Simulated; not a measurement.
# Zone-centre phonons of Si at 5 GPa: input and output

Computed with DFT PBE, scalar-relativistic, plane waves, PAW.

Launched with:
```bash
dft run input.yaml --threads 1 --pin off --max-ram 1228MiB --backend cpu --events-out ev --progress --plain --runs-dir out
```

Input (bare energies are in eV):
```yaml
crystal:
  lattice:
    - [0.0, 2.6895096452, 2.6895096452]
    - [2.6895096452, 0.0, 2.6895096452]
    - [2.6895096452, 2.6895096452, 0.0]
  atoms:
    - { symbol: Si, position: [0.5, 0.5, 0.5] }
    - { symbol: Si, position: [0.75, 0.75, 0.75] }
basis:
  ecutwfc: 420
kpoints:
  mp_grid: { grid: [12, 12, 12] }
hamiltonian:
  xc: pbe
scf:
  occupations: { method: fixed }
output:
  eigenvalues: true
phonons:
  method: dfpt
  dielectric: true
  rigid_motions: translations
  eigenvectors: true
```

The end of the output:
```
--- Phonons (Γ-DFPT): 1 representative perturbation + reference, on 280 of 1728 k-points (Σ response iterations 3) ---
  k mesh reduced under 4 symmetry operations, with k and −k counted as one. Each operation leaves every solved perturbation unchanged. A smaller set is not considered because the run solves the response ...
  ASR residual: 1.320e-5 → 0.000e0 eV/Å²; symmetrization residual: 2.433e-14 eV/Å²
  ASR residual per site (eV/Å²): 1.32e-5 1.32e-5
  Γ frequencies (cm⁻¹): 0.00 0.00 0.00 528.13 528.13 528.13
  ε∞ (high-frequency dielectric tensor):
       12.817633    -0.000000    -0.000000
       -0.000000    12.817633    -0.000000
       -0.000000    -0.000000    12.817633
  ε⁰ (static dielectric tensor: ions relaxed, cell fixed):
       12.817633    -0.000000    -0.000000
       -0.000000    12.817633    -0.000000
       -0.000000    -0.000000    12.817633
  ε⁰ − ε∞ (ionic part):
        0.000000     0.000000    -0.000000
        0.000000     0.000000    -0.000000
       -0.000000    -0.000000     0.000000
  softest optical mode at Γ: 528.13 cm⁻¹; the repairs (sum rule, projections) moved no ω² at Γ by more than (0.36 cm⁻¹)²
  Born effective charges Z* (e; rows j = field, columns β = displacement):
    site 0:
        -0.00000    0.00000    0.00000
        -0.00000    0.00000    0.00000
         0.00000    0.00000   -0.00000
    site 1:
         0.00000   -0.00000   -0.00000
         0.00000   -0.00000   -0.00000
        -0.00000    0.00000    0.00000
  Z* charge neutrality: 2.223e-4 e pre-enforcement
  solved inside a basis spanned on kpoints, on 12×12×12 k-points, its susceptibility summed on 16×16×16: ε∞ is read to err by 3.7e-2, Z* by 4.2e-3 e (field_mesh: kpoints solves on kpoints)
  optical modes at Γ without the LO–TO term, one row a degenerate level:
      ω (cm⁻¹) modes IR ((D/Å)²/amu)
        528.13      3             0.0000
  optical modes at Γ + LO–TO along q̂ = [1.0000, 0.0000, 0.0000]:
      ω (cm⁻¹) modes IR ((D/Å)²/amu)
        528.13      3             0.0000
  optical modes at Γ + LO–TO along q̂ = [0.0000, 1.0000, 0.0000]:
      ω (cm⁻¹) modes IR ((D/Å)²/amu)
        528.13      3             0.0000
  optical modes at Γ + LO–TO along q̂ = [0.0000, 0.0000, 1.0000]:
      ω (cm⁻¹) modes IR ((D/Å)²/amu)
        528.13      3             0.0000
```

Time: 91 s on 1 thread of Arm Neoverse N1, with other jobs on the host, peak memory 0.64 GiB.

The bands were filled as in an insulator; under compression the gap may have closed between mesh points.